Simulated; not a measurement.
## Two states of EuAgAs

```yaml
crystal:
  lattice:
    - [4.54705, 0.00000, 8.16274]
    - [-2.27352, 3.93786, 0.00000]
    - [4.54705, 0.00000, -8.16274]
  atoms:
    - { symbol: Eu, position: [0.00000, 0.00000, 0.00000] }
    - { symbol: Eu, position: [0.50000, 0.00000, 0.50000] }
    - { symbol: Eu, position: [0.25000, 0.00000, 0.75000] }
    - { symbol: Eu, position: [0.75000, 0.00000, 0.25000] }
    - { symbol: As, position: [0.29165, 0.66670, 0.04165] }
    - { symbol: As, position: [0.79165, 0.66670, 0.54165] }
    - { symbol: As, position: [0.20830, 0.33330, 0.45830] }
    - { symbol: As, position: [0.70830, 0.33330, 0.95830] }
    - { symbol: Ag, position: [0.04165, 0.66670, 0.29165] }
    - { symbol: Ag, position: [0.54165, 0.66670, 0.79165] }
    - { symbol: Ag, position: [0.45830, 0.33330, 0.20830] }
    - { symbol: Ag, position: [0.95830, 0.33330, 0.70830] }
```

Level: PBE, with U_eff = 4.86 eV on Eu f (all-electron-ortho-atomic projectors); 420 eV; 3×5×3 Γ-centred mesh; methfessel-paxton occupations (width 0.2009 eV); the program, fixed geometry.

State A: Eu1 up, Eu2 up, Eu3 up, Eu4 up (collinear spin). State B: Eu1 up, Eu2 down, Eu3 up, Eu4 down (collinear spin).

Problem. Compare the two self-consistent states.

Solution. They are level within 1 meV an atom.

```
state  free energy (meV/atom)  largest moment in a small sphere (μB)  net moment (μB/cell)  gap on mesh (eV)  pressure (GPa)  largest force (eV/Å)
    A                     0.0                                   6.93                 28.01         semimetal             0.6                  0.01
    B                     0.9                                   6.93                  0.00         semimetal             0.6                  0.01
```

Origin: a database entry at a rescaled volume. Caveats: the k mesh is coarse if the cell is a metal; wide smearing.

Timing: of two timed runs behind this (inputs of 12 atoms), the shorter took 2.3 min of wall time and the longer 3.6 min, on 2 threads (processor not recorded). The program was a development build.
